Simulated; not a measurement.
Runs of the program on TaS2. Symmetry: P6_3/mmc, No. 194, hexagonal system. The conventional cell has a = 3.339 Å, b = 3.339 Å, c = 12.551 Å, α = 90.00°, β = 90.00°, γ = 120.00°. Ta (site symmetry -6m2) has 6 S at 2.47 Å as nearest neighbours. S (site symmetry 3m) has 3 Ta at 2.47 Å as nearest neighbours. The cell is a database's computed one.

```csv
task,level,potentials or basis,cell,k mesh,cutoff (eV),points for each segment of the path,gap on the mesh (eV),pressure (GPa),relaxed volume (Å³/atom),largest force (eV/Å)
relaxation of cell and atoms,rPW86-PBE,built-in PAW,relaxed,9 × 9 × 3,420,-,none,0.0,(a),-
single point,PBE,built-in PAW,as given,16 × 16 × 4,420,-,none,(b),-,0.20
relaxation of cell and atoms,PBEsol,built-in PAW,relaxed,9 × 9 × 3,420,-,-,0.0,18.92,-
band structure,BLYP,built-in PAW,as given,9 × 9 × 3,420,14,none,6.9,-,0.51
```

Alike in all rows: no spin polarisation; smearing fermi-dirac 0.05 eV.

Problem. Estimate the missing entries.

Solution. (a) 22.41; (b) 1.5.

Caveats: the PAW data sets come from PBE, with cores solved anew for the run's functional, which leaves a small shift of forces and pressure (some runs); this functional lacks dispersion, which binds the layers, so the pressure and a relaxed spacing across them are unreliable (some runs); the plane-wave basis is chosen anew once the cell has moved, so the energies of steps on either side of that aren't comparable (some runs); spin-orbit coupling is left out, which moves the levels of the heavy elements (some runs).

A k mesh can miss the band edges, and the runs leave out spin-orbit coupling on Ta.

A gap of «none» marks a metal or a gap under the smearing width.

Wall times with 6 atoms in the input: BLYP band structure, 8.8 s; PBE single point, 8.9 s; PBEsol cell relaxation, 13 s; rPW86-PBE cell relaxation, 21 s. They ran on 2 threads of Arm Neoverse V2. Launch command: `dft run input.yaml --threads 2 --pin off --max-ram 5120MiB --backend cpu --events-out ev --progress --plain --runs-dir out`. This isn't a like-for-like benchmark. The hosts were shared, so the times are rough. The program was a development build.
